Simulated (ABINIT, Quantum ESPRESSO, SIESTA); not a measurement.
SiS2: 3 runs at one level of theory

```
CELL_PARAMETERS angstrom
-2.78200 4.77250 2.77600
2.78200 -4.77250 2.77600
2.78200 4.77250 -2.77600
ATOMIC_POSITIONS crystal
S 0.38180 0.70880 0.09060
S 0.61820 0.29120 0.90940
S 0.88180 0.79120 0.67300
S 0.11820 0.20880 0.32700
Si 0.25000 0.25000 0.00000
Si 0.75000 0.75000 0.00000
```

Alike in all runs: task single point; functional PBE; k mesh 7 × 7 × 7; occupations fermi-dirac, width 0.05 eV; no spin polarisation; no spin-orbit coupling. Pressure is positive in compression and, in plane waves, holds the error of the finite cutoff.

```
                                                     program and potentials  plane-wave cutoff (eV)         notes  pressure (GPa)  largest force (eV/Å)
SIESTA, files PseudoDojo sr-pbe-0.4.1-standard, DZP (energy shift 0.003 Ry)                       -  atomic basis            3.85                 0.764
                                  Quantum ESPRESSO, SSSP 1.3 efficiency PBE                     748             -            2.40                 0.294
                                                   ABINIT, JTH PAW PBE v2.0                     544             -            2.15                 0.226
```

Force on atom 3 (S), eV/Å:

```
                                                     program and potentials       x       y      z
SIESTA, files PseudoDojo sr-pbe-0.4.1-standard, DZP (energy shift 0.003 Ry)  -0.555  -0.524  0.000
                                  Quantum ESPRESSO, SSSP 1.3 efficiency PBE  -0.218  -0.198  0.000
                                                   ABINIT, JTH PAW PBE v2.0  -0.167  -0.153  0.000
```

The pressure spans 2.15 (ABINIT, JTH PAW PBE v2.0) to 3.85 GPa (SIESTA, files PseudoDojo sr-pbe-0.4.1-standard, DZP (energy shift 0.003 Ry)). Rows in atomic bases carry the error of their basis and grid, which can be large.

The functional is the same throughout but for its coding, so the spread measures potentials, basis and numerics; runs on potential files found faulty are left out.

Wall-clock times with 6 atoms in the input: PBE single point in Quantum ESPRESSO, 5.3 min on one thread of Arm Neoverse V2. The times give a sense of scale. The hosts were shared with other jobs. The version of Quantum ESPRESSO was 7.5.
